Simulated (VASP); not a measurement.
This VASP 6.6.1 run on Nb2CS needs a look.

The input run.py:

```python
from ase.calculators.vasp import Vasp
from ase.dft.bandgap import bandgap
from ase.io import read

atoms = read('Nb2CS.xyz')
calc = Vasp(
    directory='calc',
    xc='vdw-df2',
    pp='PBE',
    setups={'base': 'minimal', 'Nb': '_sv', 'C': '_s'},
    prec='Accurate',
    encut=400,
    ediff=1e-07,
    sigma=0.05,
    lreal=False,
    lasph=True,
    nelm=100,
    algo='Normal',
    isif=2,
    lwave=False,
    lcharg=True,
    lmaxmix=4,
    ismeer=0,
    kpts=[9, 9, 3],
    gamma=True,
    nbands=46,
)
atoms.calc = calc

print('energy (eV):', atoms.get_potential_energy())
print('free energy (eV):', atoms.get_potential_energy(force_consistent=True))
efermi = calc.get_fermi_level()
print('Fermi level (eV):', efermi)
path = atoms.cell.bandpath(npoints=60, eps=1e-4)
print('path:', path.path)
calc.set(kpts=path.kpts, reciprocal=True, icharg=11, isym=0, lcharg=False)
calc.calculate(atoms)
print('gap on the path (eV):', bandgap(calc, efermi=efermi)[0])
print('direct gap on the path (eV):', bandgap(calc, efermi=efermi, direct=True)[0])
```

Contents of Nb2CS.xyz:

```xyz
8
Lattice="3.3435980831 0.0000000000 0.0000000000 -1.6717990416 2.8956408800 0.0000000000 0.0000000000 0.0000000000 11.5809410000" Properties=species:S:1:pos:R:3 pbc="T T T"
Nb     1.6717990417      0.9652136266      6.8866760513
Nb    -0.0000000002      1.9304272534      1.0962055513
Nb    -0.0000000002      1.9304272534      4.6942649487
Nb     1.6717990417      0.9652136266     10.4847354487
S      1.6717990417      0.9652136266      2.8952352500
S     -0.0000000002      1.9304272534      8.6857057500
C      0.0000000000      0.0000000000      5.7904705000
C      0.0000000000      0.0000000000      0.0000000000
```

Potentials or basis: VASP PAW PBE potentials, release 64 (Nb_sv, S, C_s).

Command:

```console
$ python run.py
```

Output:

```text
<dir> UserWarning: vdW has been enabled, however no location for the vdw_kernel.bindat file has been specified. Set ASE_VASP_VDW environment variable to copy the vdW kernel.
  warnings.warn(
energy (eV): -50.82707194
free energy (eV): -50.82698403
Fermi level (eV): 12.00368265
path: GMKGALHA,LM,KH
[... 3 lines left out ...]
```

OUTCAR:

```text
ENCUT = 400.000000
   EDIFF = 1.00e-07
[... 1385 lines left out ...]

  energy  without entropy=      -49.4681826311  energy(sigma->0) =      -49.46775137

Total vdW correction in eV:      8.0996329
```

**Question.** How did it end, and where is the flaw?

**Answer.** The calculation finished and met its thresholds. The input holds a flaw that was put in on purpose: misspelt tag (ISMEAR = left out; ISMEER = 0). The program doesn't stop on it, so the numbers can't be trusted though the run ends normally.

The vdW-DF2 band structure behind this (8 atoms in its input) took 3.3 min of wall time on one MPI rank of Intel Xeon 6975P-C (Granite Rapids). The host was shared with other jobs, which can slow a run.
